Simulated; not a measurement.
**TaS2: band structure with LDA**

The system is TaS2.

```
Ta S
1.0
     3.33852    0.00000    0.00000
    -1.66926    2.89124    0.00000
     0.00000    0.00000   12.55107
Ta S
2 4
Direct
  0.00000 0.00000 0.75000
  0.00000 0.00000 0.25000
  0.33333 0.66667 0.37347
  0.66667 0.33333 0.87347
  0.66667 0.33333 0.62653
  0.33333 0.66667 0.12653
```

The cell is a database's computed one.

- Program: an electronic-structure code
- Task: band structure
- Functional: LDA
- Potentials or basis: built-in PAW
- Cutoff: 420 eV (not typed: the program's choice for these potentials)
- k mesh: 9 × 9 × 3
- Occupations: fermi-dirac, width 0.05 eV
- Spin: no spin polarisation
- Path: [["G", "M", "K", "G", "A", "L", "H", "A"], ["L", "M"], ["K", "H"]]
- Points for each segment of the path: 14

```json
{
  "Pressure": "-5.5 GPa",
  "Largest force": "0.271 eV/Å",
  "Band gap on the k mesh": "none (metal or under the smearing width)"
}
```

Forces on the atoms (eV/Å):
```
Ta   0.000  0.000  0.000
Ta   0.000  0.000  0.000
S    0.000  0.000 -0.271
S    0.000  0.000 -0.271
S    0.000  0.000  0.271
S    0.000  0.000  0.271
```

Stress tensor (GPa, compression positive):
```
-6.12  0.00  0.00
 0.00 -6.12  0.00
 0.00  0.00 -4.15
```

Levels at the corners of the path, in eV from the Fermi level:
```
point  band 20  band 21  band 22  band 23  band 24  band 25  band 26  band 27  band 28  band 29
    Γ    -1.32    -1.32    -1.30    -1.30    -0.37     0.68     1.61     3.17     3.17     3.31
    M    -2.87    -1.96    -1.32    -1.16    -0.97    -0.38    -0.11     3.53     3.57     3.90
    K    -3.35    -2.88    -2.48    -1.72    -1.72     0.68     0.68     2.25     2.28     4.26
    Γ    -1.32    -1.32    -1.30    -1.30    -0.37     0.68     1.61     3.17     3.17     3.31
    A    -1.47    -1.31    -1.31    -1.31    -1.31     1.32     1.32     3.22     3.22     3.22
    L    -2.91    -1.52    -1.52    -1.24    -1.24    -0.19    -0.19     3.55     3.55     3.88
    H    -3.43    -2.67    -2.67    -1.70    -1.70     0.69     0.69     2.27     2.27     4.01
    A    -1.47    -1.31    -1.31    -1.31    -1.31     1.32     1.32     3.22     3.22     3.22
    L    -2.91    -1.52    -1.52    -1.24    -1.24    -0.19    -0.19     3.55     3.55     3.88
    M    -2.87    -1.96    -1.32    -1.16    -0.97    -0.38    -0.11     3.53     3.57     3.90
    K    -3.35    -2.88    -2.48    -1.72    -1.72     0.68     0.68     2.25     2.28     4.26
    H    -3.43    -2.67    -2.67    -1.70    -1.70     0.69     0.69     2.27     2.27     4.01
```

Wall time 19 s on 2 threads of Intel(R) Xeon(R) Processor @ 2.50GHz (Skylake/Cascade Lake), on a shared host, peak memory 0.55 GiB.

Caveat: spin-orbit coupling is left out, which moves the levels of the heavy elements; the PAW data sets come from PBE, with cores solved anew for the run's functional, which leaves a small shift of forces and pressure.
